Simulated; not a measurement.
LiIn, DFT, PBEsol, all-electron LAPW, scalar-relativistic, run on 1 thread of Arm Neoverse V2 on a shared host.

The cell is COD entry 1539527, as deposited and not checked against the literature; nothing was relaxed. It is an old determination, and later ones may differ. The listed cell was then made from it by scaling, straining or moving an atom.

Command: `dft run input.yaml --threads 1 --pin off --max-ram 4096MiB --backend cpu --events-out ev --progress --plain --runs-dir out`

```yaml
crystal:
  lattice:
    - [0.0, 3.32514, 3.393]
    - [3.32514, 0.0, 3.393]
    - [3.32514, 3.32514, 0.0]
  atoms:
    - { symbol: Li, position: [0.0, 0.0, 0.0] }
    - { symbol: Li, position: [0.25, 0.25, 0.25] }
    - { symbol: In, position: [0.5, 0.5, 0.5] }
    - { symbol: In, position: [0.75, 0.75, 0.75] }
kpoints:
  mp_grid: { grid: [9, 9, 9] }
  band_path:
    path:
      - [0.0, 0.0, 0.0]
      - [0.0, 0.5, 0.5]
      - [0.25, 0.75, 0.5]
      - [0.0, 0.5, 0.0]
      - [0.0, 0.0, 0.0]
      - [0.5, 0.5, 0.0]
      - [0.37005, 0.62995, 0.0]
      - [-0.37005, 0.37005, 0.0]
      - [0.0, 0.0, 0.0]
    npoints: 5
scf:
  occupations: { method: fermi_dirac, width: 0.03 }
hamiltonian:
  xc: pbesol
  pseudopotentials: { kind: all_electron, lapw: { basis_error: 0.001 } }
output:
  forces: true
  stress: true
  eigenvalues: true
```

**Question.** How large is the problem that the program sets up?

**Answer.** 75 irreducible k-points, 617 plane waves at Γ, 29 bands.

**Question.** About how long does it take, and how much memory does it use?

**Answer.** 44 s of wall time for 8 SCF iterations, with a peak of 0.61 GiB. Times on shared machines scatter by tens of per cent.
